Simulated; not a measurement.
Runs of the program on Ti2AlC. The structure is hexagonal, space group P6_3/mmc (No. 194). The conventional cell has a = 3.057 Å, b = 3.057 Å, c = 13.686 Å, α = 90.00°, β = 90.00°, γ = 120.00°. Around Ti (site symmetry 3m) lie 3 C at 2.11 Å. Al (site symmetry -6m2) has 6 Ti at 2.88 Å and 6 Al at 3.06 Å as nearest neighbours. Around C (site symmetry -3m) lie 6 Ti at 2.11 Å. The cell comes from a database or a generator and needn't be the stable form of this composition.

| level | cutoff (eV) | gap on the mesh (eV) | pressure (GPa) | relaxed volume (Å³/atom) |
| --- | --- | --- | --- | --- |
| PBE | 420 | none | 0.0 | 13.99 |
| PBEsol | 420 | none | 0.0 | 13.62 |
| revPBE | 420 | none | 0.0 | 14.20 |
| LDA | 420 | none | 0.0 | 13.29 |
| RPBE | 420 | none | 0.0 | (a) |
| BLYP | 420 | none | 0.0 | 14.45 |
| r2SCAN | 500 | none | 0.0 | (b) |

Alike in all rows: task relaxation of cell and atoms; potentials or basis built-in PAW; no spin polarisation; cell relaxed; k mesh 10 × 10 × 2; smearing fermi-dirac 0.05 eV.

**Question.** Estimate the missing entries.

**Answer.** (a) 14.27; (b) 13.85.

Caveats: the plane-wave basis is chosen anew once the cell has moved, so the energies of steps on either side of that aren't comparable; the PAW data sets come from PBE, with cores solved anew for the run's functional, which leaves a small shift of forces and pressure (some runs).

A gap of «none» marks a metal or a gap under the smearing width.

Wall-clock times with 8 atoms in the input: PBE cell relaxation, 7 s; revPBE cell relaxation, 11 s; RPBE cell relaxation, 11 s; PBEsol cell relaxation, 12 s; r2SCAN cell relaxation, 14 s; BLYP cell relaxation, 14 s; LDA cell relaxation, 15 s. They ran on 4 threads of Arm Neoverse V2. This isn't a like-for-like benchmark. The hosts were shared, and the program was a development build.
